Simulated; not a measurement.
Crystal: KNiF3.

```xyz
5
Lattice="4.0000 0.0000 0.0000 0.0000 4.0000 0.0000 0.0000 0.0000 4.0000" Properties=species:S:1:pos:R:3 pbc="T T T"
Ni    2.0000    2.0000    2.0000
K     0.0000    0.0000    0.0000
F     2.0000    0.0000    2.0000
F     0.0000    2.0000    2.0000
F     2.0000    2.0000    0.0000
```

Base run:

| Property | Result |
| --- | --- |
| Program | unnamed code |
| Functional | PBEsol |
| Potentials or basis | all-electron LAPW, scalar-relativistic |
| Cutoff | 393 eV (chosen from the basis error) |
| Basis error allowed | 0.002 eV/atom |
| k mesh | 7 × 7 × 7 |
| Occupations | fermi-dirac, width 0.05 eV |
| Spin | collinear spin, ferromagnetic start |
| Starting moments | [1.0, 0.0, 0.0, 0.0, 0.0] μB |

Its results: band gap on the k mesh 0.60 eV, indirect (least direct gap 0.88 eV); pressure 0.1 GPa; net moment 2.00 μB per cell; site moments Ni +1.74; K -0.00; F +0.09 μB.

Question: The run is repeated on the same cell with these changes: functional from PBEsol to r2SCAN. What comes out?

Answer: Band gap on the k mesh 2.74 eV, indirect (least direct gap 3.01 eV); pressure 0.5 GPa; net moment 2.00 μB per cell; site moments Ni +1.80; K -0.00; F +0.06 μB.

r2SCAN gives the wider gap, since meta-GGAs in the generalised Kohn-Sham scheme recover part of the derivative discontinuity.

Caveats: the mesh misses the band edges, which the band path finds closer together; a cell with one magnetic atom can't hold antiferromagnetic order, which such compounds often take.

The runs don't all hold the same shells in valence.

Wall time of the runs with 5 atoms in the input: PBEsol band structure, 38 s; r2SCAN band structure, 67 s. They ran on 4 threads of Intel Xeon at 2.5 GHz (Skylake/Cascade Lake). Launch command: `dft run input.yaml --threads 4 --pin off --max-ram 14336MiB --backend cpu --events-out ev --progress --plain --runs-dir out`. The times give a sense of scale, and aren't a controlled comparison. The hosts were shared, so the times are rough. The program was a development build.
